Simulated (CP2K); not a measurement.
## VS under changes of volume

One of the cells (13.972 Å³/atom); the others are scaled copies at fixed shape and fractional positions:

```
V S
1.0
     3.34000    0.00000    0.00000
    -1.67000    2.89252    0.00000
     0.00000    0.00000    5.78500
V S
2 2
Direct
  0.00000 0.00000 0.50000
  0.00000 0.00000 0.00000
  0.66667 0.33333 0.75000
  0.33333 0.66667 0.25000
```

* Program: CP2K 2026.2
* Functional: PBE
* Potentials or basis: POTENTIAL_UZH V GTH-PBE-q13, S GTH-PBE-q6; TZVP-MOLOPT-PBE-GTH basis
* Density cutoff: 6123 eV
* k mesh: 9 × 9 × 5
* Occupations: fermi-dirac, width 0.05 eV
* Spin: collinear spin, ferromagnetic start
* Starting moments: [2.0, 2.0, 0.0, 0.0] μB

```csv
volume (Å³/atom),energy over the lowest point (meV/atom),pressure (GPa)
13.134,?,?
13.413,3.07,3.6
13.693,0.00,0.2
13.972,2.63,-2.9
14.252,10.36,-5.7
14.531,22.64,-8.1
```

Q: What does the run at 13.134 Å³/atom give?

A: Energy over the lowest point 12.54 meV/atom; pressure 7.5 GPa.

Worked out: A Birch-Murnaghan fit of order 3 (a polynomial in V^(-2/3)) to the other rows has its minimum at 13.70 Å³/atom with B0 = V·E''(V) = 159 GPa and B' = 4.4 at fixed shape and positions, which overstates the stiffness. It gives 12.46 meV/atom at 13.134 Å³/atom, against the run's 12.54, and -dE/dV = 7.3 GPa, against 7.5.

Energies are extrapolated to zero smearing.

Caveats: the basis of atomic orbitals isn't converged, which shifts pressures, moduli and gaps.

Time and hardware: 6 timed runs behind this (PBE single point; inputs of 4 atoms) needed 2.1 to 18 min of wall time each (median 2.3 min), on one thread of Arm Neoverse V1. Launch command: `OMP_NUM_THREADS=1 cp2k.psmp -i vs_eos.inp -o vs_eos.out`. The hosts were shared, so the times are rough.
